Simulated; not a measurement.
# Ga₂O₃: a fit and a missing row

Ga₂O₃, C2/m, a = 12.455 Å, b = 3.084 Å, c = 5.878 Å, β = 103.7°. The program: PBE, PAW, 420 eV, Γ-centred 10×10×6 mesh on 10 atoms, Gaussian smearing 0.02 eV; no spin polarisation. Shape and atoms are relaxed at each volume; pressure is positive in compression.

```tsv
V (Å³/atom)	P (GPa)
10.307	10.80
10.636	5.03
10.965	0.00
11.294	-4.33
11.623	?
```

**Question.** Take V0 = 10.965 Å³/atom, fit the third-order Birch–Murnaghan form to the other rows, and predict the missing pressure.

**Answer.** With the Eulerian strain f = ½[(V0/V)^(2/3) − 1] and y = P/[3f(1 + 2f)^(5/2)], the form is the line y = B0 + 1.5 B0 (B0′ − 4) f. Rows (f, y): 0.02106, 154.2; 0.01026, 155.3; -0.00976, 155.4. Means f = 0.007187, y = 154.97; Σ(Δf)² = 0.0004891, ΣΔfΔy = -0.01696; the slope is their ratio. y = 155.2 − 34.67 f GPa, so B0 = 155.2 GPa and B0′ = 4 + 2 × (-34.67)/(3 × 155.2) = 3.85. At V = 11.623, f = -0.01905, y = 155.86 and P = -8.08 GPa. The run gave -8.03 GPa, so the fit is 0.05 GPa too low, a small miss on the scale of the series. The form still works here, 33 % of the fitted range beyond its end.

Timing: 3 of the runs behind this (inputs of 10 atoms) took 2.2 to 2.9 min of wall time each, on 2 threads of Arm Neoverse V2 or Intel Xeon Platinum 8488C (Sapphire Rapids). The hosts were shared, so the times are rough. The program was a development build.
